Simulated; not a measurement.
**In2Se3: In vacancy**

Theory: DFT PBE+D3(BJ), scalar-relativistic, plane waves, PAW. Settings: 420 eV cutoff, 4×4×3 k-mesh, shifted by half a step, Gaussian smearing of 0.10 eV, no spin polarisation.

Host crystal, relaxed:

```
In Se
1.0
     3.96632    0.00051   -0.00134
     1.98200    3.43612   -0.00278
     0.01309    0.02221    9.38461
In Se
2 3
Direct
  0.33329 0.33407 0.80214
  0.66671 0.66593 0.19786
  0.00000 0.00000 0.00000
  0.33334 0.33179 0.34158
  0.66666 0.66821 0.65842
```

Supercell of 20 atoms, rows in host cell vectors: 2 0 0; 0 2 0; 0 0 1. Atoms relax at the host's cell, keeping the symmetry that the supercell leaves at the site. The cell is small, so energies carry finite-size errors of tenths of an eV. The host is a metal. Atoms are taken from and returned to the elements' standard states.

A cell with an odd number of electrons and no spin polarisation is a metal by construction and may be lower with spin.

Defect: In vacancy set at (0.333, 0.334, 0.802) of the host cell. Before relaxation its nearest neighbours are 3 Se at 2.66 Å, 3 Se at 2.95 Å.

| charge | E_f at the valence band top (eV) | moment (μB) | largest move (Å) | atoms near the site |
| --- | --- | --- | --- | --- |
| 0 | 3.82 | 0.00 | 0.21 | 1 Se at 2.44 Å, 1 Se at 2.45 Å, 1 Se at 2.48 Å, 3 Se at 2.99 Å |

Wall times, where recorded: PBE+D3(BJ) single point (20 atoms), 46 s; PBE+D3(BJ) relaxation (19 atoms), 7.4 min. They ran on 4 threads of Arm Neoverse V2. Launch command: `dft run input.yaml --threads 4 --pin off --max-ram 10240MiB --backend cpu --events-out ev --progress --plain --runs-dir out`. Each time covers all that its run computed. The machines were shared, and the program was a development build.
